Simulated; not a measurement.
Simulated. Plane-wave DFT: an element X is put into a periodic supercell of the crystal below and the atoms relax. X is one of the candidates, and is told by the neutral defect's formation energy over the elements (uncorrected), its moments where the run had spin, and its relaxed neighbours, eight at most.

```
cell
1.0
     0.0000    3.5412    3.5412
     3.5412    0.0000    3.5412
     3.5412    3.5412    0.0000
Cu Pd Yb
4 1 1
Direct
  0.6243 0.1272 0.6243
  0.6243 0.6243 0.1272
  0.6243 0.6243 0.6243
  0.1272 0.6243 0.6243
  0.2500 0.2500 0.2500
  0.0000 0.0000 0.0000
```

- host atoms in supercell: 24
- functional: PBE
- wave cutoff: 420 eV
- k mesh: 3, 3, 3
- k shift: 0, 0, 0 mesh steps
- gaussian smearing: 0.05 eV
- start displacement: 0.05 angstrom
- electrons started on: no chosen atoms
- candidate elements: C, O, P, Ti, Zr, Bi
- found formation energy: 2.727 eV
- found largest move from host sites: 0.733 angstrom

```tsv
supercell vector	supercell times a (host cell vectors)	supercell times b (host cell vectors)	supercell times c (host cell vectors)
A	-1	1	-1
B	-1	1	1
C	1	1	-1
```

```csv
change element,change kind,change place a (host cell vectors),change place b (host cell vectors),change place c (host cell vectors)
X,interstitial,-1,1.0417,-0.6667
```

| found neighbour element | found neighbour distance (angstrom) |
| --- | --- |
| Cu | 1.874 |
| Cu | 1.884 |
| Pd | 1.904 |
| Yb | 2.475 |
| Yb | 2.487 |
| Cu | 2.886 |
| Cu | 2.897 |
| Cu | 2.939 |

Question: Which element is X?

Answer: C.

Caveats: 4f shell without a U, which puts 4f levels too near the Fermi level; one random start near the defect, so other minima are possible; the supercell is small.

Wall times: PBE single point (24 atoms), 4.8 s; PBE cell relaxation (6 atoms), 6.3 s; PBE relaxation (25 atoms), 2 min. They ran on 8 threads of AMD EPYC 9R45 (Zen 5). Launch command: `dft run input.yaml --threads 8 --pin off --max-ram 14336MiB --backend cpu --events-out ev --progress --plain --runs-dir out`. Each time covers all that its run computed. The machines were shared, and the program was a development build.
